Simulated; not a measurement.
Write a Python script for the program through its Python package that makes a cohesive energy from free atoms of CdHg3 and its free atoms. Use (first run): LDA, PAW, cutoff 272 eV, Gaussian smearing of 0.02 eV.

Script `cdhg3.py`:
```python
# -*- coding: utf-8 -*-
"""Cohesive energy of CdHg3 from free atoms."""

from collections import Counter
from dataclasses import dataclass
import warnings

import dft as az


@dataclass
class Options:
    xc: str = "lda"
    extra_bands: int = 16
    k_spacing: float = 0.3
    occupations: str = "gaussian"
    smearing_width: float = 0.02


settings = Options()

PHASES = {
    "CdHg3": (
        [[0.0, 3.672875, 3.672875], [3.672875, 0.0, 3.672875], [3.672875, 3.672875, 0.0]],
        [
            ("Cd", [0.0, 0.0, 0.0]),
            ("Hg", [0.25, 0.25, 0.25]),
            ("Hg", [0.75, 0.75, 0.75]),
            ("Hg", [0.5, 0.5, 0.5]),
        ],
    ),
}


def build(vectors, sites):
    crystal = az.Crystal(lattice=az.Lattice.of(vectors))
    for symbol, position in sites:
        crystal = crystal.atom(symbol, position)
    return crystal


def counts(outcome):
    return Counter(site.symbol for site in outcome.lattice.sites)

UNPAIRED = {"Cd": 0, "Hg": 0}  # unpaired electrons of the free atoms


def ground_state(name, crystal):
    calc = crystal.calculation()
    calc = calc.functional(settings.xc).basis(10 * az.Ha, xc_grid=2)
    calc = calc.mixing("msr1", preconditioner="local_kerker")
    calc = calc.scf(extra_bands=settings.extra_bands)
    calc = calc.kpoints(spacing=settings.k_spacing).occupations(settings.occupations, width=settings.smearing_width)
    if name.endswith(" atom"):
        calc = calc.kpoints(1, 1, 1).occupations("fermi_dirac", width=0.01)
        if UNPAIRED[name.split()[0]]:
            calc = calc.spin("collinear")
        return calc.run(threads=1)
    calc = calc.relax(force_tolerance=0.01, cell=True)
    return calc.run(threads=1)

warnings.simplefilter("ignore", az.DeckWarning)

phases = {name: build(*cell) for name, cell in PHASES.items()}
# free atoms: a low-symmetry box, moments by the rule of Hund
for element, moment in UNPAIRED.items():
    phases[f"{element} atom"] = az.Lattice.orthorhombic(10.0, 10.5, 11.0).atom(element, (0.5, 0.5, 0.5), moment=moment or None)

done = {}
for name, crystal in phases.items():
    done[name] = ground_state(name, crystal)
    print(f"{name}: {done[name].report['energy_sigma0_ev']:.4f} eV, {len(done[name].lattice.sites)} atoms")

for element in UNPAIRED:
    atom = done[f"{element} atom"].report
    print(f"{element} atom: {atom['energy_sigma0_ev']:.4f} eV, moment {atom['magnetization_mub']:.2f} muB")
solid = done["CdHg3"]
n = counts(solid)
binding = (sum(k * done[f"{e} atom"].report["energy_sigma0_ev"] for e, k in n.items()) - solid.report["energy_sigma0_ev"]) / sum(n.values())
print(f"cohesive energy {binding:.3f} eV/atom = {96.4853 * binding:.0f} kJ/mol of atoms (no zero-point energy)")
```

```console
$ python cdhg3.py
CdHg3: -48682.8561 eV, 4 atoms
Cd atom: -8115.8143 eV, 1 atoms
Hg atom: -13520.9603 eV, 1 atoms
Cd atom: -8115.8143 eV, moment 0.00 muB
Hg atom: -13520.9603 eV, moment 0.00 muB
cohesive energy 1.040 eV/atom = 100 kJ/mol of atoms (no zero-point energy)
```

Caveats:
- These settings explore the input space; cutoff and mesh may be short of convergence.
- The cutoff lies under the one recommended for these potentials.
- Other magnetic orders than the one started from may lie lower.
- For the metals among these phases the mesh is modest: differences between phases can be off by up to 40 meV an atom.
- Spin-orbit coupling, which matters for elements this heavy, is left out.
- The cells come from databases of deposited and of computed structures, and not all need be stable phases.
- Free atoms in a box carry small image and symmetry errors, and spin-orbit coupling is left out.
- The script silences the warnings on its input, which a real study should read.
- Finished in 29 s on 1 thread of Arm Neoverse V2 (shared host), peak memory 0.49 GiB.
